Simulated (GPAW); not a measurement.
Write an ASE script for GPAW 26.7.0 that does the following.

| Quantity | Value |
| --- | --- |
| Task | equation of state |
| Functional | r2SCAN |
| Potentials or basis | GPAW PAW data sets (gpaw-data 1.2.1) |
| Cutoff | 600 eV |
| Basis | pw |
| k mesh | 8 × 8 × 8 |
| Occupations | fermi-dirac, width 0.05 eV |
| Spin | no spin polarisation |
| Maxiter | 150 |
| Eos scales | [0.94, 0.96, 0.98, 1.0, 1.02, 1.04, 1.06] |

The structure of Ge lies in Ge.xyz:

```xyz
2
Lattice="0.0000000000 2.8289100000 2.8289100000 2.8289100000 0.0000000000 2.8289100000 2.8289100000 2.8289100000 0.0000000000" Properties=species:S:1:pos:R:3 pbc="T T T"
Ge     4.2433650000      4.2433650000      4.2433650000
Ge     2.8289100000      2.8289100000      2.8289100000
```

The input as run:

run.py

```python
from ase.eos import EquationOfState
from ase.io import Trajectory, read
from ase.units import GPa
from gpaw import GPAW, PW

atoms = read('Ge.xyz')

traj = Trajectory('eos.traj', 'w')
volumes, energies = [], []
for x in [0.94, 0.96, 0.98, 1.0, 1.02, 1.04, 1.06]:
    a = atoms.copy()
    a.set_cell(atoms.cell * x**(1 / 3), scale_atoms=True)
    calc = GPAW(mode=PW(600),
                xc='MGGA_X_R2SCAN+MGGA_C_R2SCAN',
                kpts={'size': (8, 8, 8), 'gamma': True},
                occupations={'name': 'fermi-dirac', 'width': 0.05},
                nbands=11,
                convergence={'density': 1e-05, 'energy': 1e-05},
                maxiter=150,
                txt=f'eos-{x:.2f}.txt')
    a.calc = calc
    energies.append(a.get_potential_energy(force_consistent=True))
    volumes.append(a.get_volume())
    p = -a.get_stress()[:3].mean() / GPa
    calc.write(f'eos-{x:.2f}.gpw')
    traj.write(a)
    print(f'{x:.2f} {volumes[-1]:10.4f} A^3 {energies[-1]:14.6f} eV {p:9.3f} GPa', flush=True)

v0, e0, B = EquationOfState(volumes, energies, eos='birchmurnaghan').fit()
print(f'V0 = {v0:.4f} A^3, E0 = {e0:.6f} eV, B0 = {B / GPa:.2f} GPa')
```

Potentials or basis: GPAW PAW data sets (gpaw-data 1.2.1), pw.

Run with:

```console
$ OMP_NUM_THREADS=1 python run.py
```

Results of the run:

```
Equilibrium volume : 22.88 Å³/atom (rough: see the caveat)
Bulk modulus       : 71 GPa (rough)
```

Caveat: the PAW data sets were made with another functional, which shifts forces and pressure a little.

Run time: 6.3 min on 1 thread of Intel(R) Xeon(R) Platinum 8259CL CPU @ 2.50GHz (Skylake/Cascade Lake), on a shared host, peak memory 0.47 GiB.
